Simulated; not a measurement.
## AgI (Iodargyrite): the effect of functional

Crystal: AgI (Iodargyrite).

```
CELL_PARAMETERS angstrom
4.68002 0.00000 0.00000
-2.34001 4.05302 0.00000
0.00000 0.00000 7.66749
ATOMIC_POSITIONS crystal
I 0.33333 0.66667 0.50000
I 0.66667 0.33333 0.00000
Ag 0.33333 0.66667 0.13000
Ag 0.66667 0.33333 0.63000
```

The cell isn't the ideal one: volume scaled by 1.06.

Alike in all runs:

| Quantity | Value |
| --- | --- |
| Program | unnamed code |
| Task | single point |
| Potentials or basis | built-in PAW |
| k mesh | 7 × 7 × 4 |
| Occupations | fermi-dirac, width 0.05 eV |
| Spin | no spin polarisation |

```csv
functional,cutoff,gap on the mesh (eV),pressure (GPa)
PBEsol,420 eV (not typed: the program's choice for these potentials),1.24,-2.2
r2SCAN,500 eV (not typed: the program's choice for these potentials),?,?
LDA,420 eV (not typed: the program's choice for these potentials),1.09,-3.8
PBE,420 eV (not typed: the program's choice for these potentials),1.37,0.0
```

What does the run with functional r2SCAN give?

gap on the mesh 1.87 eV; pressure -0.6 GPa.

Caveats: odd divisions of the mesh miss points on the zone boundary, where band edges often lie, so the gap on the mesh can be too wide; spin-orbit coupling is left out, which moves the levels of the heavy elements; the PAW data sets come from PBE, with cores solved anew for the run's functional, which leaves a small shift of forces and pressure (some runs).

Wall times with 4 atoms in the input: LDA single point, 5.7 s; PBEsol single point, 6.8 s; PBE single point, 14 s; r2SCAN single point, 18 s. They ran on 2 threads of Intel Xeon at 2.7 GHz. Launch command: `dft run input.yaml --threads 2 --pin off --max-ram 5632MiB --backend cpu --events-out ev --progress --plain --runs-dir out`. This isn't a like-for-like benchmark. The hosts were shared with other jobs. The program was a development build.
